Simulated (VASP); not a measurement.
CsMg3:

```
Cs Mg
1.0
     3.75260    0.00000    0.00000
     0.00000    4.90076    0.00000
     0.00000    0.00000    8.43452
Cs Mg
1 3
Direct
  0.50000 0.00000 0.13759
  0.50000 0.50000 0.74904
  0.00000 0.50000 0.44918
  0.00000 0.00000 0.66419
```

The cell comes from a database or a generator and needn't be the stable form of this composition.

- Program: VASP 6.6.1
- Task: relaxation of cell and atoms
- Functional: revPBE
- Potentials or basis: VASP PAW PBE potentials, release 64 (Cs_sv, Mg)
- Cutoff: 600 eV
- k mesh: 5 × 5 × 3
- Occupations: fermi-dirac, width 0.05 eV
- Spin: no spin polarisation

At the start: pressure 0.5 GPa; volume 38.78 Å³/atom.

Problem. How do energy, volume and symmetry change on relaxing?

Solution. Over 8 steps the energy falls by 8.5 meV/atom and the volume is 39.83 Å³/atom (+2.7 %); space group Pmm2 (No. 25, to 0.05 Å).

Step by step:
| step | energy change (eV) | largest force (eV/Å) | pressure (GPa) | volume (Å³) |
| --- | --- | --- | --- | --- |
| 1 | 0.0000 | 0.0856 | 0.48 | 155.12 |
| 2 | -0.0218 | 0.0508 | 0.19 | 157.74 |
| 3 | -0.0306 | 0.0836 | -0.19 | 161.45 |
| 4 | -0.0309 | 0.0751 | -0.14 | 160.88 |
| 5 | -0.0323 | 0.0577 | -0.07 | 160.08 |
| 6 | -0.0330 | 0.0319 | 0.03 | 158.99 |
| 7 | -0.0334 | 0.0235 | 0.03 | 159.09 |
| 8 | -0.0340 | 0.0015 | 0.04 | 159.34 |

Final structure:
```yaml
crystal:
  lattice:
    - [3.68101, 0.00000, 0.00000]
    - [0.00000, 5.08636, 0.00000]
    - [0.00000, 0.00000, 8.51037]
  atoms:
    - { symbol: Cs, position: [0.50000, 0.00000, 0.13657] }
    - { symbol: Mg, position: [0.50000, 0.50000, 0.74619] }
    - { symbol: Mg, position: [0.00000, 0.50000, 0.45139] }
    - { symbol: Mg, position: [0.00000, 0.00000, 0.66585] }
```

Caveat: the PAW data sets were made with another functional, which shifts forces and pressure a little.

The revPBE cell relaxation behind this (4 atoms in its input) took 92 s (wall time) on one MPI rank of Intel Xeon 6975P-C (Granite Rapids). The command was `mpirun -np 1 vasp_std > vasp.out`. The host was shared, so the time is rough.
